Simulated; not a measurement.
Starting structure of a cell relaxation (symmetry kept):

```cif
data_structure
_symmetry_space_group_name_H-M 'Cmcm'
_symmetry_Int_Tables_number 63
_cell_length_a 3.1794
_cell_length_b 8.5094
_cell_length_c 3.1022
_cell_angle_alpha 90.000
_cell_angle_beta 90.000
_cell_angle_gamma 90.000
_cell_volume 83.93
loop_
_atom_site_label
_atom_site_type_symbol
_atom_site_symmetry_multiplicity
_atom_site_Wyckoff_symbol
_atom_site_fract_x
_atom_site_fract_y
_atom_site_fract_z
_atom_site_occupancy
B1 B 4 c 0.00000 0.43901 0.75000 1
W1 W 4 c 0.00000 0.14456 0.75000 1
```

Computed with DFT PBE+D3(BJ), scalar-relativistic, plane waves, PAW.

Cutoff 420 eV; k points 14×14×14 on the computed 4-atom cell (Γ-centred); Gaussian smearing, width 0.10 eV; no spin polarisation.

Task: What does it relax to?

Result: The volume goes down by 0.24 Å³/atom to 10.25 Å³/atom, and the energy falls by 6.0 meV/atom. Final structure:
```
B W
1.0
     1.57722   -4.22439    0.00000
     1.57722    4.22439    0.00000
     0.00000    0.00000    3.07769
B W
2 2
Direct
  0.56106 0.43894 0.25000
  0.43894 0.56106 0.75000
  0.85513 0.14487 0.25000
  0.14487 0.85513 0.75000
```

Course of the relaxation (steps run on the plane waves of an earlier cell, and the basis is chosen afresh near the end, so energy and pressure can step there; trial steps that raised the energy were taken back; energies are free energies):

```json
{"step": "1", "E − E_final (meV/atom)": "6.0", "largest force component (eV/Å)": "0.015", "P (GPa)": "-7.83", "V (Å³/atom)": "10.49"}
{"step": "2", "E − E_final (meV/atom)": "6.3", "largest force component (eV/Å)": "0.444", "P (GPa)": "7.55", "V (Å³/atom)": "10.04"}
{"step": "3", "E − E_final (meV/atom)": "-0.1", "largest force component (eV/Å)": "0.043", "P (GPa)": "-0.52", "V (Å³/atom)": "10.27"}
{"step": "4", "E − E_final (meV/atom)": "-0.2", "largest force component (eV/Å)": "0.030", "P (GPa)": "-0.05", "V (Å³/atom)": "10.25"}
{"step": "5", "E − E_final (meV/atom)": "-0.2", "largest force component (eV/Å)": "0.000", "P (GPa)": "0.01", "V (Å³/atom)": "10.25"}
{"step": "6", "E − E_final (meV/atom)": "0.0", "largest force component (eV/Å)": "0.001", "P (GPa)": "-0.01", "V (Å³/atom)": "10.25"}
```

Spin–orbit coupling is left out, which can shift energies with elements as heavy as these.

Cost: 1 run of about 2.3 core-minutes, on Arm Neoverse V2 (shared hosts).